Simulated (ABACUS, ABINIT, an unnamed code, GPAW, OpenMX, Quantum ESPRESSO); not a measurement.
# TaF3: 6 runs at one level of theory

```
Ta F
1.0
     3.90120    0.00000    0.00000
     0.00000    3.90120    0.00000
     0.00000    0.00000    3.90120
Ta F
1 3
Direct
  0.98840 0.99287 0.99852
  0.99815 0.98916 0.50636
  0.99607 0.50675 0.00910
  0.49141 0.98483 0.00771
```

Atoms were shifted at random by some hundredths of an Å from the given cell, which wasn't relaxed again for these runs.

Alike in all runs: task single point; functional PBE; k mesh 7 × 7 × 7; occupations fermi-dirac, width 0.05 eV; no spin polarisation; no spin-orbit coupling. Pressure is positive in compression and, in plane waves, holds the error of the finite cutoff, which the unnamed code's Pulay term estimates and takes out.

| program and potentials | plane-wave cutoff (eV) | notes | pressure (GPa) | largest force (eV/Å) | energy over the undisturbed cell (meV/atom) |
| --- | --- | --- | --- | --- | --- |
| ABINIT, JTH PAW PBE v2.0 | 626 | - | 25.75 | 2.360 | 21.21 |
| Quantum ESPRESSO, SSSP 1.3 efficiency PBE | 748 | - | 26.49 | 2.365 | 21.06 |
| ABACUS, PseudoDojo NC SR 0.4.1 PBE standard, plane waves | 1143 | - | 25.22 | 2.227 | 20.00 |
| OpenMX, OpenMX 2013 PBE set, Ta7.0-s3p2d2f1, F6.0-s2p2d1, grid cutoff 400 Ry | - | atomic basis | 23.99 | 2.300 | 21.93 |
| unnamed code, unnamed-code PAW (earlier soft set) | 420 | - | ? | ? | ? |
| GPAW, GPAW PAW data sets (gpaw-data 1.2.1) | 800 | - | 25.31 | 2.367 | 21.13 |

Problem. Estimate from the other rows what the run with the unnamed code, unnamed-code PAW (earlier soft set) gave.

Solution. Pressure 26.09 GPa; largest force 2.282 eV/Å; energy over the undisturbed cell 20.41 meV/atom. Its pressure holds a Pulay term of +0.32 GPa. The other rows, which needn't bracket it: pressure 23.99 to 26.49; largest force 2.227 to 2.367; energy over the undisturbed cell 20.00 to 21.93.

Wall-clock times with 4 atoms in the input: PBE single point in the unnamed code, 15 s on one thread. The hosts were shared, and the unnamed code was a development build. The version of Quantum ESPRESSO was 7.5.
